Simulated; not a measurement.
Method: DFT PBE+D3(BJ), scalar-relativistic, plane waves, PAW. Settings: cutoff 420 eV, Γ-centred meshes spaced at most about 0.3 Å⁻¹ (2π included), Gaussian smearing. No spin polarisation.

Each guess is relaxed in cell and atoms at zero pressure, on a coarse mesh first where it starts far from rest and then on a converged one. The steps can't lower the symmetry of the start, but it can rise. Energies are static (0 K, no zero-point motion).

This guess for SiO2 isn't its lowest structure:

Space group R3m:H (No. 160). a = 2.765 Å, b = 2.765 Å, c = 13.532 Å, α = 90.00°, β = 90.00°, γ = 120.00°
```json
{"atom": "Si", "site": "3a", "symmetry": "3m", "x": "0.0000", "y": "0.0000", "z": "0.1254"}
{"atom": "O", "site": "3a", "symmetry": "3m", "x": "0.0000", "y": "0.0000", "z": "0.0000"}
{"atom": "O", "site": "3a", "symmetry": "3m", "x": "0.3333", "y": "0.6667", "z": "0.1681"}
```

Question: Where does the relaxation end?

Answer: R3m at 10.0 Å³/atom → R3m at 10.4 Å³/atom. Conventional cell: a = 2.927 Å, c = 12.595 Å. Around Si lie 1 O at 1.52 Å and 3 O at 1.81 Å; O on its first site has 1 Si at 1.52 Å; O on its second site has 3 Si at 1.81 Å.

```yaml
crystal:
  lattice:
    - [1.46333, 0.84485, 4.19833]
    - [-1.46333, 0.84485, 4.19833]
    - [0.00000, -1.68971, 4.19833]
  atoms:
    - { symbol: Si, position: [0.12115, 0.12115, 0.12115] }
    - { symbol: O, position: [0.00080, 0.00080, 0.00080] }
    - { symbol: O, position: [0.50492, 0.50492, 0.50492] }
```

Question: How far does this end lie above the lowest form of SiO2 relaxed in the same way, and what is that form?

Answer: It lies 1.15 eV/atom above the lowest of the 10 forms computed, a structure that the Crystallography Open Database (COD) lists. Space group P3_221 (No. 154), trigonal, a = 4.915 Å, c = 5.422 Å. Si is surrounded by 4 O at 1.62–1.63 Å; O has 2 Si at 1.62–1.63 Å. That form has 12.6 Å³/atom and a gap of 5.83 eV on its mesh; the guess's end has 0.10 eV. Counting O atoms around Si (those within 1.25 times the shortest such distance or 1.15 times the sum of covalent radii; a plus sign parts nearer from farther groups), the guess's end has Si 1+3 and the lowest form has Si 4. Shaken at random and relaxed again, the guess's end came back.

Kohn–Sham gaps at this level usually fall short of measured ones. Some types were kept out of the candidates beforehand, so the set may lack a known form.
